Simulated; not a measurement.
As: the effect of functional

As:

```
As
1.0
     1.82500   -5.50000    0.00000
     1.82500    5.50000    0.00000
     0.00000    0.00000    4.47000
As
4
Direct
  0.39000 0.61000 0.56000
  0.89000 0.11000 0.94000
  0.61000 0.39000 0.44000
  0.11000 0.89000 0.06000
```

This isn't the form of As at room conditions, which is rhombohedral.

Alike in all runs:

- Program: an electronic-structure code
- Task: band structure
- Potentials or basis: all-electron LAPW, scalar-relativistic
- Cutoff: 275 eV (chosen from the basis error)
- Basis error allowed: 0.002 eV/atom
- k mesh: 8 × 8 × 6
- Occupations: fermi-dirac, width 0.05 eV
- Spin: no spin polarisation

```tsv
functional	pressure (GPa)	largest force (eV/Å)
PBEsol	-0.3	0.11
LDA	?	?
r2SCAN	1.4	0.38
```

Problem. What does the run with functional LDA give?

Solution. Pressure -1.9 GPa; largest force 0.19 eV/Å.

Time and hardware: 3 timed runs behind this (inputs of 4 atoms) needed 1.8 min of wall time each, on 2 threads of Arm Neoverse N1. The hosts were shared, and the program was a development build.
